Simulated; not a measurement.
# Epitaxial strain in TiCd: moduli and critical thickness

Method: DFT r2SCAN, scalar-relativistic, plane waves, PAW. Settings: 500 eV cutoff, 18×18×6 k-mesh, Gaussian smearing of 0.10 eV, no spin polarisation.

Reference structure (relaxed):

```xyz
4
Lattice="2.8834 0.0000 0.0000 0.0000 2.8834 0.0000 0.0000 0.0000 9.0190" Properties=species:S:1:pos:R:3 pbc="T T T"
Ti    0.0000    1.4417    5.4913
Ti    1.4417    0.0000    3.5277
Cd    0.0000    1.4417    1.2034
Cd    1.4417    0.0000    7.8157
```

The a-b plane is strained alike in both directions, as on a substrate, while c and the atoms relax within the symmetry that the strain leaves. Stress is positive in compression; energies are free energies at the smearing used, per atom. In a metal the modulus and the response of c depend on the k mesh and the smearing, and in simple metals such as Al they can be off by tens of per cent.

| strain (%) | c (Å) | σ in plane (GPa) | ΔE (meV/atom) |
| --- | --- | --- | --- |
| -2.0 | 9.1543 | 3.98 | 9.17 |
| +0.0 | 9.0190 | 0.03 | 0.00 |
| +2.0 | 8.8448 | -2.90 | 6.86 |

Problem. Get the biaxial modulus twice, from the stresses and from the energies of the innermost pair.

Solution. From stress: M = −Δσ/Δε = (3.98 − (-2.90)) / 0.040 = 172 GPa. Two in-plane directions each store σε/2, so the energy density is Mε²: M = (mean ΔE)/(V ε²) = 8.02 meV / (18.746 Å³ × 0.020²) × 0.16022 GPa Å³/meV = 171 GPa. The two agree.

Problem. How does c respond, and up to what thickness can a film with 1 % or 2 % misfit stay coherent on a thick substrate?

Solution. c answers with ε_c = −0.86 ε. In an isotropic solid that ratio is 2ν/(1 − ν), so ν = r/(2 + r) = 0.30. A film of thickness h stores Mε²h per area, 17.2 mJ/m² per nm at 1 %. The Matthews–Blakeslee balance for pure edge misfit dislocations, h = b/(8πf(1 + ν)) × (ln(h/b) + 1), with b taken as the in-plane vector a = 2.88 Å, solved by iteration, gives 2.9 nm at f = 1 % and 1.0 nm at 2 %. This is an isotropic estimate in which the moduli cancel; the real Burgers vector, glide system, anisotropy and slow kinetics can shift it by a factor of a few, mostly upward.

Cost: 3 runs of about 15 core-minutes in all, on Arm Neoverse V1 (shared hosts).